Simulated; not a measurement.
This Al2Ru structure is the end of a relaxation. It was relaxed at this level from a Materials Project cell.

Computed with DFT PBE, scalar-relativistic, plane waves, PAW. Cutoff 420 eV, Γ-centred mesh, Gaussian smearing, no spin polarisation.

```xyz
6
Lattice="0.0000 4.0263 4.4177 2.3691 0.0000 4.4177 2.3691 4.0263 0.0000" Properties=species:S:1:pos:R:3 pbc="T T T"
Al    1.1845    0.6363    2.2089
Al    1.1845    3.3901    2.2089
Al    2.3691    1.3769    4.4177
Al    2.3691    6.6757    4.4177
Ru    3.5536    6.0395    6.6266
Ru    2.3691    4.0263    4.4177
```

The zero of energy is the elements' standard structures at the same level; no fitted shifts are applied.

**Question.** What space group does it have?

**Answer.** Fddd (No. 70). Conventional cell: a = 4.738 Å, b = 8.053 Å, c = 8.835 Å. Around Al lie 5 Ru at 2.59–2.74 Å, 5 Al at 2.61–2.75 Å and 4 Al at 3.21 Å; Ru has 10 Al at 2.59–2.74 Å and 4 Ru at 3.21 Å.

**Question.** What is its formation energy per atom?

**Answer.** −0.692 eV/atom. A negative formation energy is needed for stability but isn't enough: competing phases decide.

**Question.** Is it a metal?

**Answer.** No, the gap on the 10×10×10 mesh is 0.09 eV.

The last run used a 10×10×10 mesh for its 6-atom cell and Gaussian smearing of 0.01 eV. Kohn–Sham gaps at this level usually fall short of measured ones. Small gaps are read on the mesh alone, and bands can cross between its points. A structure relaxed within its symmetry needn't be a true minimum.

Wall time of the runs with 6 atoms in the input, where recorded: PBE single point, 5.6 s; PBE cell relaxation, 87 s. They ran on one thread of Intel Xeon Platinum 8259CL (Skylake/Cascade Lake). Launch command: `dft run input.yaml --threads 1 --pin off --max-ram 2560MiB --backend cpu --events-out ev --progress --plain --runs-dir out`. This isn't a like-for-like benchmark. The hosts were shared, so the times are rough. The program was a development build.
